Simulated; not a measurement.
# Relaxing RbZn₄As₃

All numbers below come from DFT PBE, scalar-relativistic, plane waves, PAW.

The start is a database structure of RbZn₄As₃, space group P4/mmm (No. 123).

Input of the last, converged step (default PAW datasets):

```yaml
crystal:
  lattice:
    - [4.1714, 0.0, 0.0]
    - [0.0, 4.1714, 0.0]
    - [0.0, 0.0, 10.355]
  atoms:
    - { symbol: Rb, position: [0.0, 0.0, 0.5] }
    - { symbol: Zn, position: [0.0, 0.5, 0.15912] }
    - { symbol: Zn, position: [0.5, 0.0, 0.15912] }
    - { symbol: Zn, position: [0.0, 0.5, 0.84088] }
    - { symbol: Zn, position: [0.5, 0.0, 0.84088] }
    - { symbol: As, position: [0.5, 0.5, 0.29233] }
    - { symbol: As, position: [0.5, 0.5, 0.70767] }
    - { symbol: As, position: [0.0, 0.0, 0.0] }
basis:
  ecutwfc: 420
kpoints:
  mp_grid: { grid: [10, 10, 4] }
hamiltonian:
  xc: pbe
scf:
  occupations: { method: gaussian, width: 0.1 }
output:
  forces: true
  stress: true
  eigenvalues: true
relax:
  adjacent_minimum: "off"
  f_tol: 0.01
  max_steps: 80
  cell: { stress_tol: 0.05 }
```

Launched as:

```bash
dft run input.yaml --threads 1 --pin off --max-ram 2560MiB --backend cpu --events-out ev --progress --plain --runs-dir out
```

Time: 5.7 min on 1 thread of Arm Neoverse V1, with other jobs on the host, peak memory 0.78 GiB.

End of the output:

```
SCF converged after 7 iterations
Free energy (F): -31114.241174 eV
Harris-Foulkes:  -31114.241174 eV  (|F-HF|=1.75e-10)
Internal energy: -31114.238883 eV  (E = F + TS)
E sigma→0 (E₀):  -31114.240028 eV
Entropy (-TS):   -0.002291 eV (-0.286 meV/atom)
Fermi energy:    7.918597 eV
--- Per-component energies (eV) ---
  E_band       = -778.820585
  E_kinetic    = 1025.110049
  E_local      = -16552.337092  (includes V_loc(G=0)·N_el)
  E_nonlocal   = 614.846027
  E_hartree    = 7820.917824
  E_xc         = -916.780439
  E_vxc        = -582.184940  (∫ρ·V_xc dr)
  E_paw        = -15433.487245  (= ΣΔE_a)
  E_vpaw       = -926.088827  (= ΣTr[D̂ρ^β])
  E_aug_tail   = -0.001411  (compensation charges beyond the density's cutoff)
  E_ewald      = -7672.506597
  E_smearing   = -0.002291  (= −TS)
  E_closure    =  0.000000  (closes the sum)
  Σ components = -31114.241174   (vs F -31114.241174, Δ=0.00e0)
--- Forces (eV/Å), atoms counted from 1 ---
  atom   1  Rb     0.00000000     0.00000000     0.00000000
  atom   2  Zn     0.00000000     0.00000000     0.00133369
  atom   3  Zn     0.00000000     0.00000000     0.00133369
  atom   4  Zn     0.00000000     0.00000000    -0.00133369
  atom   5  Zn     0.00000000     0.00000000    -0.00133369
  atom   6  As     0.00000000     0.00000000    -0.00071520
  atom   7  As     0.00000000     0.00000000     0.00071520
  atom   8  As     0.00000000     0.00000000     0.00000000
  max |Σ_I F_I| component: 2.75e-17 eV/Å
--- Stress (GPa, compression-positive) ---
        0.014824       0.000000       0.000000
        0.000000       0.014824       0.000000
        0.000000       0.000000       0.001986
  P = ⅓ Tr σ = 0.0105 GPa (0.105 kbar)
--- Relaxed structure (6 steps of the walk, 5 accepted, 1 SCFs on fresh bases) ---
  F+E_penalty+E_count = -31114.24117393 eV   max|allowed force component| = 1.334e-3 eV/Å   (the final SCF, on the basis selected at the relaxed cell)
  cell:  # Å, volume = 186.1503 Å³
    - [4.202404, 0.000000, 0.000000]
    - [0.000000, 4.202404, 0.000000]
    - [0.000000, 0.000000, 10.540665]
  atoms:
    - { symbol: Rb, position: [0.000000, 0.000000, 0.5] }
    - { symbol: Zn, position: [0.000000, 0.5, 0.156930] }
    - { symbol: Zn, position: [0.5, 0.000000, 0.156930] }
    - { symbol: Zn, position: [0.000000, 0.5, 0.843070] }
    - { symbol: Zn, position: [0.5, 0.000000, 0.843070] }
    - { symbol: As, position: [0.5, 0.5, 0.289160] }
    - { symbol: As, position: [0.5, 0.5, 0.710840] }
    - { symbol: As, position: [0.000000, 0.000000, 0.000000] }
```

Absolute energies hang on the potentials; compare differences alone.

The result has space group P4/mmm (No. 123). Around Rb lie 8 As at 3.71 Å, 8 Zn at 4.18 Å and 4 Rb at 4.20 Å; Zn is coordinated by 2 As at 2.52 Å, 2 As at 2.67 Å, 4 Zn at 2.97 Å and 1 Zn at 3.31 Å; As on Wyckoff site h (2 atoms of the primitive cell) is coordinated by 4 Zn at 2.52 Å; around As on Wyckoff site a (1 atom of the primitive cell) lie 8 Zn at 2.67 Å.

Against the elements it lies at -0.30 eV/atom. Energies over the elements count from the elements' standard structures at the same level, with no empirical corrections.

For metals, differences of a few meV/atom aren't resolved.

Symmetry constrained the relaxation, so the result can be a saddle point.